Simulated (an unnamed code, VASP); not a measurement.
# Cross-check of PbF2 (Fluorocronite) between VASP and the unnamed code

Aim: how closely do two programs agree when they are given the same cell, functional and k mesh? The cell is taken from a series of runs on this material, whose earlier steps may have relaxed, scaled, displaced or heated it; both programs get it as it stands.

Method: plane waves, with VASP 6.6.1 beside it; PBEsol, in the unnamed code.

## 1. The starting structure

Symmetry: Fm-3m, No. 225, cubic system. Conventional cell: a = 5.940 Å, b = 5.940 Å, c = 5.940 Å, α = 90.00°, β = 90.00°, γ = 90.00°. Pb has 8 F at 2.57 Å nearest. Nearest to F lie 4 Pb at 2.57 Å. Farther neighbours and most contacts between anions are not listed.

Structure file:

```xyz
3
Lattice="0.0000 2.9699 2.9699 2.9699 0.0000 2.9699 2.9699 2.9699 0.0000" Properties=species:S:1:pos:R:3 pbc="T T T"
Pb    0.0000    0.0000    0.0000
F     1.4849    1.4849    1.4849
F     4.4548    4.4548    4.4548
```

## 2. VASP: relaxation of cell and atoms, PBEsol

The relaxed volume is the usual yardstick between codes: in a stiff, nearly cubic crystal its relative difference is about their pressure difference at one cell divided by the bulk modulus.

Lines of VASP's logs that name or quote its potential files are left out.

The input, INCAR:

```
SYSTEM = PbF2
  PREC = Accurate
  ENCUT = 600
  EDIFF = 1E-6
  ISMEAR = 0
  SIGMA = 0.02
  LREAL = .False.
  LASPH = .True.
  NELM = 100
  ALGO = Normal
  ISIF = 3
  LWAVE = .False.
  LCHARG = .False.
  GGA = PS
  IBRION = 2
  NSW = 80
  EDIFFG = -0.005
```

The input, POSCAR:

```
PbF2
1.0
    0.0000000000      2.9698500000      2.9698500000
    2.9698500000      0.0000000000      2.9698500000
    2.9698500000      2.9698500000      0.0000000000
Pb F
1 2
Direct
    0.0000000000      0.0000000000      0.0000000000
    0.2500000000      0.2500000000      0.2500000000
    0.7500000000      0.7500000000      0.7500000000
```

The input, KPOINTS:

```
regular mesh
0
Gamma
  6 6 6
  0 0 0
```

Potentials, in the order of the species: Pb_d and F (PBE family, release 64).

Launch:

```sh
> mpirun -np 1 vasp_std > vasp.out
```

Numbers of over 12 decimals in the logs are rounded to 6 here.

The program printed:

```text
[banner, memory and clock lines left out]
POSCAR found type information on POSCAR PbF
 POSCAR found :  2 types and       3 ions
|                                                                             |
|                                                                             |
|     You enforced a specific xc type in the INCAR file but a different       |
|     [... a line on the potential file left out ...]
|     I HOPE YOU KNOW WHAT YOU ARE DOING!                                     |
|                                                                             |

 LDA part: xc-table for (Slater+PW92), standard interpolation
 POSCAR, INCAR and KPOINTS ok, starting setup
 FFT: planning ... GRIDC
 FFT: planning ... GRID_SOFT
 FFT: planning ... GRID
 WAVECAR not read
 entering main loop
N       E                     dE             d eps       ncg     rms          rms(c)
DAV:   1     0.324287001906E+03    0.32429E+03   -0.16386E+04   576   0.197E+03
DAV:   2     0.130695259614E+02   -0.31122E+03   -0.30244E+03   658   0.488E+02
DAV:   3    -0.156891252655E+02   -0.28759E+02   -0.28510E+02   676   0.158E+02
DAV:   4    -0.165517415800E+02   -0.86262E+00   -0.86074E+00   656   0.286E+01
DAV:   5    -0.165802495044E+02   -0.28508E-01   -0.28506E-01   610   0.532E+00    0.716E+00
DAV:   6    -0.149661011879E+02    0.16141E+01   -0.86425E+00   746   0.251E+01    0.268E+00
DAV:   7    -0.149458911216E+02    0.20210E-01   -0.39298E-01   588   0.442E+00    0.150E+00
DAV:   8    -0.149359529925E+02    0.99381E-02   -0.93575E-02   584   0.368E+00    0.457E-01
DAV:   9    -0.149340538238E+02    0.18992E-02   -0.18634E-02   666   0.103E+00    0.991E-02
DAV:  10    -0.149353833323E+02   -0.13295E-02   -0.21104E-03   576   0.516E-01    0.328E-02
DAV:  11    -0.149353738057E+02    0.95266E-05   -0.13920E-04   618   0.147E-01    0.172E-02
DAV:  12    -0.149353931753E+02   -0.19370E-04   -0.97817E-05   644   0.106E-01    0.136E-02
DAV:  13    -0.149353913696E+02    0.18057E-05   -0.38536E-05   632   0.680E-02    0.481E-03
DAV:  14    -0.149353911672E+02    0.20238E-06   -0.28767E-06   492   0.131E-02
   1 F= -.14935391E+02 E0= -.14935391E+02  d E =-.149354E+02
       N       E                     dE             d eps       ncg     rms          rms(c)
DAV:   1    -0.151939283574E+02   -0.25854E+00   -0.64608E+00   728   0.368E+01    0.362E+00
DAV:   2    -0.149646810678E+02    0.22925E+00   -0.10955E+00   604   0.109E+01    0.760E-01
DAV:   3    -0.149448620869E+02    0.19819E-01   -0.60617E-02   734   0.414E+00    0.329E-01
DAV:   4    -0.149420986693E+02    0.27634E-02   -0.17131E-02   676   0.203E+00    0.116E-01
DAV:   5    -0.149423076578E+02   -0.20899E-03   -0.28597E-03   624   0.680E-01    0.833E-02
DAV:   6    -0.149421282519E+02    0.17941E-03   -0.78208E-04   734   0.371E-01    0.157E-02
DAV:   7    -0.149421283647E+02   -0.11284E-06   -0.59890E-05   630   0.784E-02    0.223E-03
DAV:   8    -0.149421288516E+02   -0.48692E-06   -0.19464E-06   584   0.120E-02
   2 F= -.14942129E+02 E0= -.14942129E+02  d E =-.673768E-02
       N       E                     dE             d eps       ncg     rms          rms(c)
DAV:   1    -0.149460024979E+02   -0.38741E-02   -0.97858E-02   724   0.465E+00    0.439E-01
DAV:   2    -0.149426119115E+02    0.33906E-02   -0.15808E-02   606   0.132E+00    0.916E-02
DAV:   3    -0.149423198409E+02    0.29207E-03   -0.85720E-04   734   0.495E-01    0.397E-02
DAV:   4    -0.149422756364E+02    0.44205E-04   -0.25509E-04   672   0.248E-01    0.136E-02
DAV:   5    -0.149422755203E+02    0.11604E-06   -0.36040E-05   610   0.795E-02    0.849E-03
DAV:   6    -0.149422731254E+02    0.23949E-05   -0.91442E-06   728   0.427E-02    0.183E-03
DAV:   7    -0.149422731259E+02   -0.45202E-09   -0.57194E-07   320   0.828E-03
   3 F= -.14942273E+02 E0= -.14942273E+02  d E =-.688196E-02
[... lines that VASP prints between these steps are left out, but for these:]
 reached required accuracy - stopping structural energy minimisation
```

From OUTCAR (step 2):

```text
 ion  position               nearest neighbor table
   1  0.000  0.000  0.000-   3 2.57   3 2.57   3 2.57   2 2.57   2 2.57   2 2.57   3 2.57   2 2.57

   2  0.250  0.250  0.250-   1 2.57   1 2.57   1 2.57   1 2.57
   3  0.750  0.750  0.750-   1 2.57   1 2.57   1 2.57   1 2.57

----------------------------------------------------------------------------------------

  volume of cell :      52.3882

  direct lattice vectors                    reciprocal lattice vectors
     0.000000000  2.969850000  2.969850000    -0.168358671  0.168358671  0.168358671
     2.969850000  0.000000000  2.969850000     0.168358671 -0.168358671  0.168358671
     2.969850000  2.969850000  0.000000000     0.168358671  0.168358671 -0.168358671

 Following reciprocal coordinates:
            Coordinates               Weight
  0.000000  0.000000  0.000000      1.000000
  0.166667  0.000000  0.000000      8.000000
  0.333333  0.000000  0.000000      8.000000
  0.500000  0.000000  0.000000      4.000000
  0.166667  0.166667  0.000000      6.000000
  0.333333  0.166667  0.000000     24.000000
  0.500000  0.166667  0.000000     24.000000
 -0.333333  0.166667  0.000000     24.000000
 -0.166667  0.166667  0.000000     12.000000
  0.333333  0.333333  0.000000      6.000000
  0.500000  0.333333  0.000000     24.000000
 -0.333333  0.333333  0.000000     12.000000
  0.500000  0.500000  0.000000      3.000000
  0.500000  0.333333  0.166667     24.000000
 -0.333333  0.333333  0.166667     24.000000
 -0.333333  0.500000  0.166667     12.000000
   k-points           NKPTS =     16   k-points in BZ     NKDIM =     16   number of bands    NBANDS=     18
   number of dos      NEDOS =    301   number of ions     NIONS =      3
   total plane-waves  NPLWV =  46656
   dimension x,y,z NGX =    36 NGY =   36 NGZ =   36
   dimension x,y,z NGXF=    72 NGYF=   72 NGZF=   72
   ions per type =               1   2
[...]
17       8.9866      0.00000
     18      13.8741      0.00000

 k-point     6 :       0.3333    0.1667    0.0000
  band No.  band energies     occupation
      1     -18.9928      2.00000
      2     -18.6512      2.00000
      3     -12.3906      2.00000
      4     -12.3901      2.00000
      5     -12.3618      2.00000
      6     -12.3406      2.00000
      7     -12.2760      2.00000
      8      -3.9252      2.00000
      9      -1.2630      2.00000
     10      -1.2064      2.00000
     11      -0.2838      2.00000
     12      -0.1712      2.00000
     13       0.0494      2.00000
     14       1.2866      2.00000
     15       7.0215      0.00000
     16       9.1692      0.00000
     17       9.3668      0.00000
     18      13.4042      0.00000

 k-point     7 :       0.5000    0.1667    0.0000
  band No.  band energies     occupation
      1     -18.8665      2.00000
      2     -18.7638      2.00000
      3     -12.3903      2.00000
      4     -12.3901      2.00000
      5     -12.3315      2.00000
      6     -12.3260      2.00000
      7     -12.2150      2.00000
      8      -4.2727      2.00000
      9      -1.4261      2.00000
     10      -1.1957      2.00000
     11      -0.6208      2.00000
     12      -0.0537      2.00000
     13      -0.0445      2.00000
     14       1.8707      2.00000
     15       7.0928      0.00000
     16       9.0204      0.00000
     17       9.6595      0.00000
     18      13.1084      0.00000

 k-point     8 :      -0.3333    0.1667    0.0000
  band No.  band energies     occupation
      1     -18.9048      2.00000
      2     -18.7294      2.00000
      3     -12.3911      2.00000
      4     -12.3879      2.00000
      5     -12.3497      2.00000
      6     -12.3172      2.00000
      7     -12.2340      2.00000
      8      -4.1793      2.00000
      9      -1.3488      2.00000
     10      -0.9346      2.00000
     11      -0.8895      2.00000
     12      -0.2248      2.00000
     13       0.0962      2.00000
     14       1.7648      2.00000
     15       7.1999      0.00000
     16       8.9240      0.00000
     17       9.5731      0.00000
     18      13.6287      0.00000

------------------------ aborting loop because EDIFF is reached ----------------------------------------

  FORCE on cell =-STRESS in cart. coord.  units (eV):
  Direction    XX          YY          ZZ          XY          YZ          ZX
  --------------------------------------------------------------------------------------
  augment   157.23750   157.23749   157.23749    -0.00004    -0.00004    -0.00004
  -------------------------------------------------------------------------------------
  Total       -0.0002221     -0.0002221     -0.0002221      0.0000000      0.0000000     -0.0000000
  in kB       -0.0069585     -0.0069585     -0.0069585      0.0000000      0.0000000     -0.0000000
  external PRESSURE =      -0.0069585 kB  Pullay stress =       0.0000000 kB

 VOLUME and BASIS-vectors are now :
 -----------------------------------------------------------------------------
  energy-cutoff  :      600.00
  volume of cell :       51.14
      direct lattice vectors                 reciprocal lattice vectors
     0.000000000  2.946152354  2.946152354    -0.169712880  0.169712880  0.169712880
     2.946152354  0.000000000  2.946152354     0.169712880 -0.169712880  0.169712880
     2.946152354  2.946152354 -0.000000000     0.169712880  0.169712880 -0.169712880

 POSITION                                       TOTAL-FORCE (eV/Angst)
 -----------------------------------------------------------------------------------
      0.00000      0.00000      0.00000         0.000000      0.000000      0.000000
      1.47308      1.47308      1.47308         0.000000      0.000000      0.000000
      4.41923      4.41923      4.41923        -0.000000     -0.000000     -0.000000
 -----------------------------------------------------------------------------------
    total drift:                                0.000000      0.000000      0.000000

  FREE ENERGIE OF THE ION-ELECTRON SYSTEM (eV)
  ---------------------------------------------------
  free  energy   TOTEN  =       -14.9422731259 eV

  energy  without entropy=      -14.9422731259  energy(sigma->0) =      -14.94227313

 reached required accuracy - stopping structural energy minimisation

[... 8 further parts left out ...]
```

CONTCAR:

```
PbF2
   1.00000000000000
     0.0000000000000000    2.9461523535009846    2.9461523535009846
     2.9461523535009846    0.0000000000000000    2.9461523535009846
     2.9461523535009846    2.9461523535009846   -0.0000000000000000
  Pb              F
     1     2
Direct
     0.0000000000000000    0.0000000000000000    0.0000000000000000
     0.2500000000000000    0.2500000000000000    0.2500000000000000
     0.7500000000000000    0.7500000000000000    0.7500000000000000
```

(Continued in part 2 of 2.)

[Lines on the potential files, build, host, timing and source positions are cut from VASP's logs without a mark.]

[Logs are printed without paths, hosts, clocks, repeated set-up lines and the standing remarks that a program may print on its own settings, such as how far it seeks lower states.]

[Hosts, paths, dates, database ids (printed as entryN), source tags and the programs' standing remarks are cut or masked in the printed files.]

[VASP runs that did not converge can be left out without a line of their own.]
